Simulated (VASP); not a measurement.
# EuS (EuS (Fm-3m)) (Fm-3m) in VASP: a series of runs

The runs below take EuS (EuS (Fm-3m)) through single point, relaxation of cell and atoms, with PBE.

Program: VASP 6.6.1. These are calculated values, not measurements. Logs are shortened: lines on timing, memory, paths and dates and some standing lists are left out, and cuts for length are marked.

## Step 1: The cell of the first run

It takes space group Fm-3m (No. 225, cubic). Conventional cell: a = 5.850 Å, b = 5.850 Å, c = 5.850 Å, α = 90.00°, β = 90.00°, γ = 90.00°. Within 3.9 Å of Eu (site symmetry m-3m) lie 6 S at 2.93 Å. Within 3.9 Å of S (site symmetry m-3m) lie 6 Eu at 2.93 Å.

## Step 2: Single point, PBE, collinear spin, ferromagnetic start

INCAR reads:

```
PREC = Accurate
ENCUT = 600
EDIFF = 1E-6
ISMEAR = -1
SIGMA = 0.05
LREAL = False
LASPH = True
NELM = 200
ALGO = Normal
ISIF = 2
LWAVE = False
LCHARG = False
ISPIN = 2
MAGMOM = 7 0
LORBIT = 11
LMAXMIX = 6
GGA = PE
NBANDS = 22
GGA_COMPAT = False
```

KPOINTS reads:

```
Automatic mesh
0
Gamma
  11 11 11
```

POSCAR reads:

```
EuS
1.0
    0.0000000000      2.9250181186      2.9250181186
    2.9250181186      0.0000000000      2.9250181186
    2.9250181186      2.9250181186      0.0000000000
Eu S
1 1
Direct
    0.0000000000      0.0000000000      0.0000000000
    0.5000000000      0.5000000000      0.5000000000
```

Potentials or basis: VASP PAW PBE potentials, release 64 (Eu, S).

On the command line:

```sh
$ cat potpaw_PBE.64/Eu/POTCAR potpaw_PBE.64/S/POTCAR > POTCAR
$ mpirun -np 1 vasp_std > vasp.out
```

OUTCAR:

```text
PREC = Accurate
   ENCUT = 600
   EDIFF = 1E-6
   ISMEAR = -1
   LREAL = False
   LASPH = True
   NELM = 200
   ISIF = 2
   ISPIN = 2
   LORBIT = 11
   GGA = PE

 ion  position               nearest neighbor table
   1  0.000  0.000  0.000-   2 2.93   2 2.93   2 2.93   2 2.93   2 2.93   2 2.93
   2  0.500  0.500  0.500-   1 2.93   1 2.93   1 2.93   1 2.93   1 2.93   1 2.93

  LATTYP: Found a face centered cubic cell.
 ALAT       =     5.8500362372

  Lattice vectors:

 A1 = (   0.0000000000,   2.9250181186,   2.9250181186)
 A2 = (   2.9250181186,   0.0000000000,   2.9250181186)
 A3 = (   2.9250181186,   2.9250181186,   0.0000000000)

Analysis of symmetry for initial positions (statically):
=====================================================================
 Subroutine PRICEL returns:
 Original cell was already a primitive cell.

 Routine SETGRP: Setting up the symmetry group for a
 face centered cubic supercell.

 Subroutine GETGRP returns: Found 48 space group operations
 (whereof 48 operations were pure point group operations)
 out of a pool of 48 trial point group operations.

The static configuration has the point symmetry O_h .

Analysis of symmetry for dynamics (positions and initial velocities):
=====================================================================
 Subroutine PRICEL returns:
 Original cell was already a primitive cell.

 Routine SETGRP: Setting up the symmetry group for a
 face centered cubic supercell.

 Subroutine GETGRP returns: Found 48 space group operations
 (whereof 48 operations were pure point group operations)
 out of a pool of 48 trial point group operations.

The dynamic configuration has the point symmetry O_h .

Analysis of structural, dynamic, and magnetic symmetry:
=====================================================================
 Subroutine PRICEL returns:
 Original cell was already a primitive cell.

 Routine SETGRP: Setting up the symmetry group for a
 face centered cubic supercell.

 Subroutine GETGRP returns: Found 48 space group operations
 (whereof 48 operations were pure point group operations)
 out of a pool of 48 trial point group operations.

The overall configuration has the point symmetry O_h .

 Subroutine INISYM returns: Found 48 space group operations
 (whereof 48 operations are pure point group operations),
 and found     1 'primitive' translations

----------------------------------------------------------------------------------------

                                     Primitive cell

  volume of cell :      50.0513

  direct lattice vectors                    reciprocal lattice vectors
     0.000000000  2.925018119  2.925018119    -0.170939112  0.170939112  0.170939112
     2.925018119  0.000000000  2.925018119     0.170939112 -0.170939112  0.170939112
     2.925018119  2.925018119  0.000000000     0.170939112  0.170939112 -0.170939112

  length of vectors
     4.136600294  4.136600294  4.136600294     0.296075227  0.296075227  0.296075227

  position of ions in fractional coordinates (direct lattice)
     0.000000000  0.000000000  0.000000000
     0.500000000  0.500000000  0.500000000

  ion indices of the primitive-cell ions
   primitive index   ion index
                 1           1
                 2           2

----------------------------------------------------------------------------------------

 KPOINTS: Automatic mesh

Automatic generation of k-mesh.
 Grid dimensions read from file:
 generate k-points for:   11   11   11

 Generating k-lattice:

  Cartesian coordinates                     Fractional coordinates (reciprocal lattice)
    -0.015539919  0.015539919  0.015539919     0.090909091  0.000000000  0.000000000
     0.015539919 -0.015539919  0.015539919     0.000000000  0.090909091  0.000000000
     0.015539919  0.015539919 -0.015539919     0.000000000  0.000000000  0.090909091

  Length of vectors
     0.026915930  0.026915930  0.026915930

  Shift w.r.t. Gamma in fractional coordinates (k-lattice)
     0.000000000  0.000000000  0.000000000

 Subroutine IBZKPT returns following result:
 ===========================================

 Found     56 irreducible k-points:

 Following reciprocal coordinates:
            Coordinates               Weight
  0.000000  0.000000  0.000000      1.000000
  0.090909  0.000000  0.000000      8.000000
  0.181818  0.000000  0.000000      8.000000
  0.272727  0.000000  0.000000      8.000000
  0.363636  0.000000  0.000000      8.000000
  0.454545  0.000000  0.000000      8.000000
[... 16 lines left out ...]
 -0.272727  0.181818  0.000000     24.000000
 -0.181818  0.181818  0.000000     12.000000
 [... further k-points ...]
   k-points           NKPTS =     56   k-points in BZ     NKDIM =     56   number of bands    NBANDS=     22
   number of dos      NEDOS =    301   number of ions     NIONS =      2
   total plane-waves  NPLWV =  46656
   dimension x,y,z NGX =    36 NGY =   36 NGZ =   36
   dimension x,y,z NGXF=    72 NGYF=   72 NGZF=   72
   ions per type =               1   1
   NGX,Y,Z   is equivalent  to a cutoff of  14.47, 14.47, 14.47 a.u.
   NGXF,Y,Z  is equivalent  to a cutoff of  28.94, 28.94, 28.94 a.u.
 SYSTEM =  unknown system
   PREC   = accura    normal or accurate (medium, high low for compatibility)
   ISTART =      0    job   : 0-new  1-cont  2-samecut
   ICHARG =      2    charge: 1-file 2-atom 10-const
   ISPIN  =      2    spin polarized calculation?
   LNONCOLLINEAR =      F non collinear calculations
   LSORBIT =      F    spin-orbit coupling
   LASPH  =      T    aspherical Exc in radial PAW
   ENCUT  =  600.0 eV  44.10 Ry    6.64 a.u.   8.26  8.26  8.26*2*pi/ulx,y,z
   NELM   =    200;   NELMIN=  2; NELMDL= -5     # of ELM steps
   EDIFF  = 0.1E-05   stopping-criterion for ELM
   LREAL  =      F    real-space projection
   EDIFFG = 0.1E-04   stopping-criterion for IOM
   NSW    =      0    number of steps for IOM
   IBRION =     -1    ionic relax: 0-MD 1-quasi-New 2-CG
   NFREE  =      0    steps in history (QN), initial steepest desc. (CG)
   ISIF   =      2    stress and relaxation
   ISYM   =      2    0-nonsym 1-usesym 2-fastsym
   POTIM  = 0.5000    time-step for ionic-motion
   TEBEG  =    0.0;   TEEND  =   0.0 temperature during run
   PSTRESS=    0.0 pullay stress
   NELECT =      23.0000    total number of electrons
   NUPDOWN=      -1.0000    fix difference up-down
   EMIN   =  10.00;   EMAX   =-10.00  energy-range for DOS
   EFERMI =   0.00;   METHOD = LEGACY
   ISMEAR =    -1;   SIGMA  =   0.05  broadening in eV -4-tet -1-fermi 0-gaus
   EFERMI_NEDOS =   21; number of points for ismear=-14 and -15
   IALGO  =     38    algorithm
   IMIX   =      4    mixing-type and parameters
     AMIX     =   0.40;   BMIX     =  1.00
     AMIX_MAG =   1.60;   BMIX_MAG =  1.00
  volume/ion in A,a.u.               =      25.03       168.88
  Fermi-wavevector in a.u.,A,eV,Ry     =   1.263317  2.387322 21.714476  1.595969
  Thomas-Fermi vector in A             =   2.396680
   LORBIT       =     11    0 simple, 1 ext, 2 COOP (PROOUT), +10 PAW based schemes
   GGA     = PE    functional components
   LHFCALC =     F    Hartree Fock is set to
   AEXX    =    0.0000 exact exchange contribution
   IVDW    =     0    specifies the selected vdW correction
   LEPSILON=     F    determine dielectric tensor
   LRPA    =     F    only Hartree local field effects (RPA)
 spin polarized calculation
  energy-cutoff  :      600.00
  volume of cell :       50.05
 maximum number of plane-waves:      1695
 NGX is ok and might be reduce to    36
   NGX = 17   NGY = 17   NGZ = 17

 number of electron      23.0000003 magnetization       6.9564451

 Free energy of the ion-electron system (eV)
  ---------------------------------------------------
  ext. energy  EPLUGINS =         0.00000000
  ---------------------------------------------------
  free energy    TOTEN  =       -19.93005275 eV

  energy without entropy =      -19.91765258  energy(sigma->0) =      -19.92385266

 E-fermi :   4.6210     XC(G=0):  -9.9014

 val. band max:        4.6090712566   @ k =  -0.4545   0.4545   0.0000
 cond. band min:       4.6234510528   @ k =   0.0909   0.0909   0.0000
 fundamental gap:      0.0143797961
 Fermi energy:         4.6209771979

 spin component 1

 k-point     1 :       0.0000    0.0000    0.0000
  band No.  band energies     occupation
      1     -36.8363      1.00000
      2     -15.5279      1.00000
      3     -15.5279      1.00000
      4     -15.5279      1.00000
      5      -9.0048      1.00000
      6       1.8086      1.00000
[... 14 lines left out ...]
     21       6.5583      0.00000
     22      12.1142      0.00000
[... 552 lines left out ...]
  band No.  band energies     occupation
      1     -36.8249      1.00000
      2     -15.7582      1.00000
      3     -15.5998      1.00000
      4     -15.5389      1.00000
      5      -8.4316      1.00000
      6      -0.0527      1.00000
[... 14 lines left out ...]
     21       9.9415      0.00000
     22      13.0192      0.00000

 [... further k-points ...]

 spin component 2

 k-point     1 :       0.0000    0.0000    0.0000
  band No.  band energies     occupation
      1     -33.7698      1.00000
      2     -13.2845      1.00000
      3     -13.2845      1.00000
      4     -13.2845      1.00000
      5      -8.9874      1.00000
      6       1.9886      1.00000
[... 14 lines left out ...]
     21       9.3560      0.00000
     22      13.3245      0.00000
[... 552 lines left out ...]
  band No.  band energies     occupation
      1     -33.7541      1.00000
      2     -13.6465      1.00000
      3     -13.3799      1.00000
      4     -13.2949      1.00000
      5      -8.3210      1.00000
      6       0.1574      1.00000
[... 14 lines left out ...]
     21      10.8840      0.00000
     22      13.8768      0.00000

 [... further k-points ...]

------------------------ aborting loop because EDIFF is reached ----------------------------------------

  FORCE on cell =-STRESS in cart. coord.  units (eV):
  Direction    XX          YY          ZZ          XY          YZ          ZX
  --------------------------------------------------------------------------------------
  -------------------------------------------------------------------------------------
  Total       -0.0745601     -0.0745601     -0.0745601      0.0000000      0.0000000      0.0000000
  in kB       -2.3867203     -2.3867203     -2.3867203      0.0000000      0.0000000      0.0000000
  external PRESSURE =      -2.3867203 kB  Pullay stress =       0.0000000 kB

 VOLUME and BASIS-vectors are now :
 -----------------------------------------------------------------------------
  energy-cutoff  :      600.00
  volume of cell :       50.05
      direct lattice vectors                 reciprocal lattice vectors
     0.000000000  2.925018119  2.925018119    -0.170939112  0.170939112  0.170939112
     2.925018119  0.000000000  2.925018119     0.170939112 -0.170939112  0.170939112
     2.925018119  2.925018119  0.000000000     0.170939112  0.170939112 -0.170939112

 POSITION                                       TOTAL-FORCE (eV/Angst)
 -----------------------------------------------------------------------------------
      0.00000      0.00000      0.00000        -0.000000      0.000000     -0.000000
      2.92502      2.92502      2.92502         0.000000      0.000000      0.000000
 -----------------------------------------------------------------------------------
    total drift:                               -0.000000      0.000000      0.000000

  FREE ENERGIE OF THE ION-ELECTRON SYSTEM (eV)
  ---------------------------------------------------
  free  energy   TOTEN  =       -19.9300527464 eV

  energy  without entropy=      -19.9176525783  energy(sigma->0) =      -19.92385266

 total charge

# of ion       s       p       d       f       tot
--------------------------------------------------
    1        2.030   5.758   0.343   6.627  14.758
    2        1.317   2.446   0.000   0.000   3.763
--------------------------------------------------
tot          3.346   8.204   0.343   6.627  18.521

 magnetization (x)

# of ion       s       p       d       f       tot
--------------------------------------------------
    1       -0.014  -0.112   0.099   6.591   6.565
    2       -0.007  -0.067   0.000   0.000  -0.075
--------------------------------------------------
tot         -0.022  -0.179   0.099   6.591   6.490
```

Wall time 3.1 min (1 thread of Intel Xeon Platinum 8259CL at 2.50GHz (Skylake/Cascade Lake), shared host); peak memory 0.33 GiB.

What came out:

```yaml
Free_energy: -19.9301 eV
Pressure: -0.2 GPa
Net_moment: 6.96 μB per cell
Site_moments: Eu +6.57; S -0.07 μB
Valence_electrons_inside_the_program's_atomic_spheres: Eu 14.76; S 3.76
```

Levels at points of the mesh, in eV from the Fermi level:
Spin up:
```
           k point  band 12  band 13  band 14  band 15  band 16  band 17  band 18  band 19
(0.00, 0.00, 0.00)    -0.28     0.09     0.09     0.09     1.02     1.02     1.02     1.09
```
Spin down:
```csv
k point,band 6,band 7,band 8,band 9,band 10,band 11
"(0.00, 0.00, 0.00)",-2.63,-2.63,-2.63,1.74,1.79,1.79
```

Caveat: spin-orbit coupling is left out, which moves the levels of the heavy elements; a cell with one magnetic atom can't hold antiferromagnetic order, which such compounds often take; without U or exact exchange the f levels are misplaced, which can shift volumes.

## Step 3: Relaxation of cell and atoms, PBE, collinear spin, ferromagnetic start

This run uses another cell than the first one, of 25.44 Å³/atom, 1.017 times its volume.

INCAR reads:

```
SYSTEM = EuS
PREC     = Accurate       ! precision mode
ENCUT    = 600            ! plane-wave cutoff, eV
EDIFF    = 1E-7           ! SCF threshold, eV
ISMEAR   = -1             ! smearing method
SIGMA    = 0.05           ! smearing width, eV
LREAL    = .False.        ! projectors in reciprocal space
LASPH    = .True.         ! aspherical terms in the spheres
NELM     = 200            ! most SCF steps
ALGO     = Normal         ! electronic algorithm
ISIF     = 3              ! what is computed and relaxed
LWAVE    = .False.        ! write WAVECAR
LCHARG   = .False.        ! write CHGCAR
ISPIN    = 2              ! spin polarisation
MAGMOM   = 7 0            ! initial moments
LORBIT   = 11             ! projections on sites
LMAXMIX  = 6              ! l up to which the mixer works
GGA      = PE             ! functional
IBRION   = 2              ! ionic algorithm
NSW      = 80             ! ionic steps
EDIFFG   = -0.01          ! ionic threshold
GGA_COMPAT= .False.      
NELMIN   = 4
```

KPOINTS reads:

```
Automatic mesh
0
Gamma
  11 11 11
  0 0 0
```

POSCAR reads:

```
EuS
1.0
    0.0000000000      2.9412295000      2.9412295000
    2.9412295000      0.0000000000      2.9412295000
    2.9412295000      2.9412295000      0.0000000000
Eu S
1 1
Direct
    0.0000000000      0.0000000000      0.0000000000
    0.5000000000      0.5000000000      0.5000000000
```

Potentials or basis: VASP PAW PBE potentials, release 64 (Eu, S).

On the command line:

```sh
$ cat potpaw_PBE.64/Eu/POTCAR potpaw_PBE.64/S/POTCAR > POTCAR
$ mpirun -np 1 vasp_std > vasp.out
```

Run time: 7.5 min. Hardware: 1 thread of Intel Xeon Platinum 8259CL at 2.50GHz (Skylake/Cascade Lake), shared host; peak memory 0.33 GiB.

The run converged. Its results:

```
Free energy                                           : -19.9304 eV
Relaxed volume                                        : 24.89 Å³/atom
Relaxed cell                                          : a = 4.129 Å, b = 4.129 Å, c = 4.129 Å, α = 60.00°, β = 60.00°, γ = 60.00°
Space group after relaxing (to 0.05 Å)                : Fm-3m (No. 225)
Energy gained by relaxing                             : 1.9 meV/atom
Ionic steps                                           : 3
Pressure after relaxing                               : 0.0 GPa
Net moment                                            : 6.95 μB per cell
Site moments                                          : Eu +6.56; S -0.07 μB
Valence electrons inside the program's atomic spheres : Eu 14.76; S 3.76
```

Step by step:
```csv
step,energy change (eV),largest force (eV/Å),pressure (GPa),volume (Å³)
1,0.0000,0.0000,-1.08,50.89
2,-0.0037,0.0000,0.16,49.64
3,-0.0038,0.0000,-0.01,49.79
```

Final structure:
```cif
data_structure
_symmetry_space_group_name_H-M 'P 1'
_symmetry_Int_Tables_number 1
_cell_length_a 4.1294
_cell_length_b 4.1294
_cell_length_c 4.1294
_cell_angle_alpha 60.000
_cell_angle_beta 60.000
_cell_angle_gamma 60.000
_cell_volume 49.79
loop_
_atom_site_label
_atom_site_type_symbol
_atom_site_fract_x
_atom_site_fract_y
_atom_site_fract_z
_atom_site_occupancy
Eu1 Eu 0.00000 0.00000 0.00000 1
S1 S 0.50000 0.50000 0.50000 1
```

Levels at points of the mesh, in eV from the Fermi level:
Spin up:
```
           k point  band 13  band 14  band 15  band 16  band 17  band 18
(0.00, 0.00, 0.00)     0.09     0.09     0.09     1.02     1.02     1.02
```
Spin down:
| k point | band 6 | band 7 | band 8 | band 9 | band 10 | band 11 |
| --- | --- | --- | --- | --- | --- | --- |
| (0.00, 0.00, 0.00) | -2.63 | -2.63 | -2.63 | 1.77 | 1.79 | 1.79 |

Caveat: spin-orbit coupling is left out, which moves the levels of the heavy elements; a cell with one magnetic atom can't hold antiferromagnetic order, which such compounds often take; without U or exact exchange the f levels are misplaced, which can shift volumes. The state reached can hang on the start; a lower one may exist.
